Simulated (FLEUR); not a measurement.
Input of a FLEUR MaX-R8.1 (later development tree) run:

inp.xml

```xml
<?xml version="1.0" encoding="UTF-8" standalone="no"?>
<fleurInput fleurInputVersion="0.39">
   <comment>
      TiRh                                                                                                
   </comment>
   <calculationSetup>
      <cutoffs Kmax="4.56" Gmax="14.1" GmaxXC="14.1" numbands="0"/>
      <scfLoop itmax="80" minDistance="0.0001" maxIterBroyd="30" imix="Anderson" alpha="0.05" precondParam="0.0" spinf="2.0" sdNocoIR="T"/>
      <coreElectrons ctail="F" frcor="F" kcrel="0" coretail_lmax="0"/>
      <xcFunctional name="LibXC" relativisticCorrections="F">
         <LibXCName exchange="mgga_x_scan" correlation="mgga_c_scan"/>
         <AuxGGA exchange="117" correlation="130"/>
      </xcFunctional>
      <magnetism jspins="1"/>
      <soc l_soc="F" theta="0.0" phi="0.0" spav="F"/>
      <expertModes spex="0" secvar="F"/>
      <geometryOptimization l_f="F" forcealpha="1.0" forcemix="BFGS" epsdisp="0.00001" epsforce="0.00001"/>
      <ldaU l_linMix="F" mixParam="0.05" spinf="1.0"/>
   </calculationSetup>
   <cell>
      <bzIntegration valenceElectrons="29.0" mode="hist" fermiSmearingEnergy="0.00183747">
         <kPointListSelection listName="default-1"/>
         <!-- k-points included here -->
         <xi:include xmlns:xi="http://www.w3.org/2001/XInclude" href="kpts.xml"> </xi:include>
      </bzIntegration>
      <!-- symmetry operations included here -->
      <xi:include xmlns:xi="http://www.w3.org/2001/XInclude" href="sym.xml"> </xi:include>
      <bulkLattice scale="1.0">
         <bravaisMatrix>
            <row-1>    5.6465016603047999     0.0000000000000000     0.0000000000000000</row-1>
            <row-2>    0.0000000000000000     5.6465016603047999     0.0000000000000000</row-2>
            <row-3>    0.0000000000000000     0.0000000000000000     6.3305825174099999</row-3>
         </bravaisMatrix>
      </bulkLattice>
   </cell>
   <atomSpecies>
      <species name="Rhodium (Rh)" element="Rh" atomicNumber="45">
         <mtSphere radius="2.53" gridPoints="843" logIncrement="0.015"/>
         <atomicCutoffs lmax="10" lnonsphr="10"/>
         <electronConfig flipSpins="F">
            <coreConfig>(1s1/2) (2s1/2) (2p1/2) (2p3/2) (3s1/2) (3p1/2) (3p3/2) (3d3/2) (3d5/2)</coreConfig>
            <valenceConfig>(4s1/2) (4p1/2) (4p3/2) (5s1/2) (4d3/2) (4d5/2)</valenceConfig>
            <stateOccupation state="(5s1/2)" spinUp="0.500000" spinDown="0.500000"/>
            <stateOccupation state="(4d3/2)" spinUp="1.600000" spinDown="1.600000"/>
            <stateOccupation state="(4d5/2)" spinUp="2.400000" spinDown="2.400000"/>
         </electronConfig>
         <energyParameters s="5" p="5" d="4" f="4"/>
         <lo type="SCLO" l="0" n="4" eDeriv="0"/>
         <lo type="SCLO" l="1" n="4" eDeriv="0"/>
         <lo type="SCLO" l="1" n="4" eDeriv="1"/>
         <lo type="SCLO" l="2" n="4" eDeriv="2"/>
         <lo type="SCLO" l="3" n="4" eDeriv="2"/>
      </species>
      <species name="Titanium (Ti)" element="Ti" atomicNumber="22">
         <mtSphere radius="2.15" gridPoints="717" logIncrement="0.017"/>
         <atomicCutoffs lmax="9" lnonsphr="9"/>
         <electronConfig flipSpins="F">
            <coreConfig>(1s1/2) (2s1/2) (2p1/2) (2p3/2)</coreConfig>
            <valenceConfig>(3s1/2) (3p1/2) (3p3/2) (4s1/2) (3d3/2) (3d5/2)</valenceConfig>
            <stateOccupation state="(3d3/2)" spinUp="0.400000" spinDown="0.400000"/>
            <stateOccupation state="(3d5/2)" spinUp="0.600000" spinDown="0.600000"/>
         </electronConfig>
         <energyParameters s="4" p="4" d="3" f="4"/>
         <lo type="SCLO" l="0" n="3" eDeriv="0"/>
         <lo type="SCLO" l="1" n="3" eDeriv="0"/>
         <lo type="SCLO" l="1" n="3" eDeriv="1"/>
         <lo type="SCLO" l="2" n="3" eDeriv="2"/>
         <lo type="SCLO" l="3" n="4" eDeriv="2"/>
      </species>
   </atomSpecies>
   <atomGroups>
      <atomGroup species="Rhodium (Rh)">
         <relPos label="                   1">.0000000000 .0000000000 .0000000000</relPos>
         <force calculate="T" relaxXYZ="TTT"/>
      </atomGroup>
      <atomGroup species="Titanium (Ti)">
         <relPos label="                   2">1.000/2.000 1.000/2.000 1.000/2.000</relPos>
         <force calculate="T" relaxXYZ="TTT"/>
      </atomGroup>
   </atomGroups>
   <output dos="F" band="F" slice="F">
      <checks vchk="F" cdinf="F"/>
      <bandDOS minEnergy="-.5*Htr" maxEnergy="0.5*Htr" sigma="0.015" storeEVData="T"/>
      <vacuumDOS vacdos="F" integ="F" star="F" nstars="0" locx1="0.0" locy1="0.0" locx2="0.0" locy2="0.0" nstm="0" tworkf="0.0"/>
      <unfoldingBand unfoldBand="F" supercellX="1" supercellY="1" supercellZ="1"/>
      <plotting iplot="0" polar="F">
         <plot TwoD="T" vec1="  1.0  0.0  0.0" vec2="  0.0  1.0  0.0" vec3="  0.0  0.0  1.0" zero="  0.0  0.0  0.0" file="plot"/>
      </plotting>
      <chargeDensitySlicing numkpt="0" minEigenval="0.0" maxEigenval="0.0" nnne="0" pallst="F"/>
      <specialOutput eonly="F"/>
      <moessbauerParams electricFieldGradient="T" isomerShift="T" coreHyperfine="T" valenceHyperfine="T"/>
      <magneticCircularDichroism mcd="F" energyLo="-10.0" energyUp="0.0"/>
   </output>
  <!-- We include the file relax.xml here to enable relaxations (see documentation) -->
  <xi:include xmlns:xi="http://www.w3.org/2001/XInclude" href="relax.xml"> <xi:fallback/> </xi:include>
</fleurInput>
```

The input crystal.txt:

```
TiRh
&input cartesian=F /
2.9880000000  0.0000000000  0.0000000000
0.0000000000  2.9880000000  0.0000000000
0.0000000000  0.0000000000  3.3500000000
1.8897261246
1.0 1.0 1.0

2
45 0.0000000000  0.0000000000  0.0000000000
22 0.5000000000  0.5000000000  0.5000000000

&kpt div1=9 div2=9 div3=8 gamma=T /
```

inp.xml (dos)

```
<?xml version="1.0" encoding="UTF-8" standalone="no"?>
<fleurInput fleurInputVersion="0.39">
   <comment>
      TiRh                                                                                                
   </comment>
   <calculationSetup>
      <cutoffs Kmax="4.56" Gmax="14.1" GmaxXC="14.1" numbands="0"/>
      <scfLoop itmax="80" minDistance="0.0001" maxIterBroyd="30" imix="Anderson" alpha="0.05" precondParam="0.0" spinf="2.0" sdNocoIR="T"/>
      <coreElectrons ctail="F" frcor="F" kcrel="0" coretail_lmax="0"/>
      <xcFunctional name="LibXC" relativisticCorrections="F">
         <LibXCName exchange="mgga_x_scan" correlation="mgga_c_scan"/>
         <AuxGGA exchange="117" correlation="130"/>
      </xcFunctional>
      <magnetism jspins="1"/>
      <soc l_soc="F" theta="0.0" phi="0.0" spav="F"/>
      <expertModes spex="0" secvar="F"/>
      <geometryOptimization l_f="F" forcealpha="1.0" forcemix="BFGS" epsdisp="0.00001" epsforce="0.00001"/>
      <ldaU l_linMix="F" mixParam="0.05" spinf="1.0"/>
   </calculationSetup>
   <cell>
      <bzIntegration valenceElectrons="29.0" mode="hist" fermiSmearingEnergy="0.00183747">
         <kPointListSelection listName="default-1"/>
         <!-- k-points included here -->
         <xi:include xmlns:xi="http://www.w3.org/2001/XInclude" href="kpts.xml"> </xi:include>
      </bzIntegration>
      <!-- symmetry operations included here -->
      <xi:include xmlns:xi="http://www.w3.org/2001/XInclude" href="sym.xml"> </xi:include>
      <bulkLattice scale="1.0">
         <bravaisMatrix>
            <row-1>    5.6465016603047999     0.0000000000000000     0.0000000000000000</row-1>
            <row-2>    0.0000000000000000     5.6465016603047999     0.0000000000000000</row-2>
            <row-3>    0.0000000000000000     0.0000000000000000     6.3305825174099999</row-3>
         </bravaisMatrix>
      </bulkLattice>
   </cell>
   <atomSpecies>
      <species name="Rhodium (Rh)" element="Rh" atomicNumber="45">
         <mtSphere radius="2.53" gridPoints="843" logIncrement="0.015"/>
         <atomicCutoffs lmax="10" lnonsphr="10"/>
         <electronConfig flipSpins="F">
            <coreConfig>(1s1/2) (2s1/2) (2p1/2) (2p3/2) (3s1/2) (3p1/2) (3p3/2) (3d3/2) (3d5/2)</coreConfig>
            <valenceConfig>(4s1/2) (4p1/2) (4p3/2) (5s1/2) (4d3/2) (4d5/2)</valenceConfig>
            <stateOccupation state="(5s1/2)" spinUp="0.500000" spinDown="0.500000"/>
            <stateOccupation state="(4d3/2)" spinUp="1.600000" spinDown="1.600000"/>
            <stateOccupation state="(4d5/2)" spinUp="2.400000" spinDown="2.400000"/>
         </electronConfig>
         <energyParameters s="5" p="5" d="4" f="4"/>
         <lo type="SCLO" l="0" n="4" eDeriv="0"/>
         <lo type="SCLO" l="1" n="4" eDeriv="0"/>
         <lo type="SCLO" l="1" n="4" eDeriv="1"/>
         <lo type="SCLO" l="2" n="4" eDeriv="2"/>
         <lo type="SCLO" l="3" n="4" eDeriv="2"/>
      </species>
      <species name="Titanium (Ti)" element="Ti" atomicNumber="22">
         <mtSphere radius="2.15" gridPoints="717" logIncrement="0.017"/>
         <atomicCutoffs lmax="9" lnonsphr="9"/>
         <electronConfig flipSpins="F">
            <coreConfig>(1s1/2) (2s1/2) (2p1/2) (2p3/2)</coreConfig>
            <valenceConfig>(3s1/2) (3p1/2) (3p3/2) (4s1/2) (3d3/2) (3d5/2)</valenceConfig>
            <stateOccupation state="(3d3/2)" spinUp="0.400000" spinDown="0.400000"/>
            <stateOccupation state="(3d5/2)" spinUp="0.600000" spinDown="0.600000"/>
         </electronConfig>
         <energyParameters s="4" p="4" d="3" f="4"/>
         <lo type="SCLO" l="0" n="3" eDeriv="0"/>
         <lo type="SCLO" l="1" n="3" eDeriv="0"/>
         <lo type="SCLO" l="1" n="3" eDeriv="1"/>
         <lo type="SCLO" l="2" n="3" eDeriv="2"/>
         <lo type="SCLO" l="3" n="4" eDeriv="2"/>
      </species>
   </atomSpecies>
   <atomGroups>
      <atomGroup species="Rhodium (Rh)">
         <relPos label="                   1">.0000000000 .0000000000 .0000000000</relPos>
         <force calculate="T" relaxXYZ="TTT"/>
      </atomGroup>
      <atomGroup species="Titanium (Ti)">
         <relPos label="                   2">1.000/2.000 1.000/2.000 1.000/2.000</relPos>
         <force calculate="T" relaxXYZ="TTT"/>
      </atomGroup>
   </atomGroups>
   <output dos="T" band="F" slice="F">
      <checks vchk="F" cdinf="F"/>
      <bandDOS minEnergy="-0.8*Htr" maxEnergy="0.5*Htr" sigma="0.005" storeEVData="T"/>
      <vacuumDOS vacdos="F" integ="F" star="F" nstars="0" locx1="0.0" locy1="0.0" locx2="0.0" locy2="0.0" nstm="0" tworkf="0.0"/>
      <unfoldingBand unfoldBand="F" supercellX="1" supercellY="1" supercellZ="1"/>
      <plotting iplot="0" polar="F">
         <plot TwoD="T" vec1="  1.0  0.0  0.0" vec2="  0.0  1.0  0.0" vec3="  0.0  0.0  1.0" zero="  0.0  0.0  0.0" file="plot"/>
      </plotting>
      <chargeDensitySlicing numkpt="0" minEigenval="0.0" maxEigenval="0.0" nnne="0" pallst="F"/>
      <specialOutput eonly="F"/>
      <moessbauerParams electricFieldGradient="T" isomerShift="T" coreHyperfine="T" valenceHyperfine="T"/>
      <magneticCircularDichroism mcd="F" energyLo="-10.0" energyUp="0.0"/>
   </output>
  <!-- We include the file relax.xml here to enable relaxations (see documentation) -->
  <xi:include xmlns:xi="http://www.w3.org/2001/XInclude" href="relax.xml"> <xi:fallback/> </xi:include>
</fleurInput>
```

Potentials or basis: all-electron, FLAPW.

Launch:

```sh
$ inpgen -f crystal.txt -profile fastHighL
$ # inp.xml edited to the form shown
$ fleur_MPI
$ fleur_MPI   # second run, on inp.xml (dos)
```

What does it give for the band gap on the k mesh?

None (metal or under the smearing width).

Core levels (eV from the Fermi level):
```tsv
atom	levels
1 Rh	1s1/2 -23024.5, 2s1/2 -3334.4, 2p1/2 -3086.5, 2p3/2 -2941.9, 3s1/2 -593.1, 3p1/2 -496.2, 3p3/2 -471.3, 3d3/2 -299.8, 3d5/2 -294.9
2 Ti	1s1/2 -4864.2, 2s1/2 -532.6, 2p1/2 -443.5, 2p3/2 -437.8
```

Caveat: the meta-GGA is that of a development version, with a GGA for the radial functions and cores and without core tails.

Time and hardware: the FLEUR run behind this (2 atoms in its input) took 91 s of wall time on one thread of Arm Neoverse V2. The command was `inpgen -f crystal.txt -profile fastHighL; fleur_MPI; fleur_MPI (dos)`. The host was shared with other jobs.
